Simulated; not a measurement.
# Structures of ZrHg$_{3}$: which is lowest?

Plane-wave DFT with scalar-relativistic PAW potentials, cutoff 420 eV, Γ-centred meshes chosen by cell and gap, Gaussian smearing with energies taken to zero width. Every cell was relaxed (cell and atoms) in a run of its own, within the symmetry of its start. Functional: PBE.

Relaxed structures (starts from databases or built by putting these elements on another compound's sites):
A. Pm-3n, 8 atoms in the computed cell, a = 5.701 Å; sites (symmetry × multiplicity) Zr m-3. × 2, Hg -4m.2 × 6; start: built
B. Pm-3m, 4 atoms in the computed cell, a = 4.447 Å; sites (symmetry × multiplicity) Zr m-3m × 1, Hg 4/mm.m × 3; start: database

Problem. Rank them by energy. Could pressure change the order?

Solution.
```csv
structure,group,E − E(lowest) (meV/atom),V (Å³/atom),gap on mesh (eV)
B,Pm-3m,0.0,21.99,0.00
A,Pm-3n,229,23.16,0.00
```

B is lowest, 229 meV/atom under A. The lowest is also the densest of these, so pressure wouldn't bring one of the others in at first order. Other structures may lie lower than all of these, and vibrations aren't counted.

Spin-orbit coupling is left out, which matters for the bands of heavy elements.

Of two timed runs behind this (PBE cell relaxation; inputs of 4 to 8 atoms), the shorter took 40 s of wall time and the longer 2.8 min, on one thread of Arm Neoverse V1 or Intel Xeon Platinum 8375C (Ice Lake). The hosts were shared, so the times are rough. The program was a development build.
